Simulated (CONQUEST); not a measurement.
**AgO under changes of volume**

One of the cells (13.963 Å³/atom); the others are scaled copies at fixed shape and fractional positions:

```xyz
4
Lattice="3.4054 0.0000 0.0000 0.0000 3.4054 0.0000 0.0000 0.0000 4.8160" Properties=species:S:1:pos:R:3 pbc="T T T"
Ag    0.0000    0.0000    0.0000
Ag    1.7027    1.7027    2.4080
O     0.0000    1.7027    1.2040
O     1.7027    0.0000    3.6120
```

```yaml
Program: CONQUEST 1.3
Functional: OLYP
Potentials_or_basis: PseudoDojo NC PBE, DZP, grid of 36 × 36 × 60 points
k_mesh: 6 × 6 × 4
Occupations: fermi-dirac, width 0.027 eV
Spin: no spin polarisation
```

```tsv
volume (Å³/atom)	energy over the lowest point (meV/atom)	pressure (GPa)
13.125	?	?
13.404	181.34	29.7
13.683	133.13	25.7
13.963	91.61	21.9
14.242	56.51	18.6
14.521	26.18	16.3
14.800	0.00	13.7
```

Q: What does the run at 13.125 Å³/atom give?

A: Energy over the lowest point 236.31 meV/atom; pressure 33.7 GPa.

Worked out: A Birch-Murnaghan fit of order 3 (a polynomial in V^(-2/3)) to the other rows has no minimum within the range. It gives 238.07 meV/atom at 13.125 Å³/atom, against the run's 236.31, and -dE/dV = 35.3 GPa, against 33.7.

Energies are extrapolated to zero smearing.

Caveats: the potentials were made for another functional, which shifts forces and pressure; the basis of atomic orbitals isn't converged, which shifts pressures, moduli and gaps; the run breaks the cell's symmetry a little (some runs).

Run times: 7 timed runs behind this (OLYP equation of state) took 42 to 45 s of wall time each (median 43 s), on one thread of Intel Xeon 6975P-C (Granite Rapids). Launch command: `OMP_NUM_THREADS=1 Conquest`. The hosts were shared, so the times are rough.
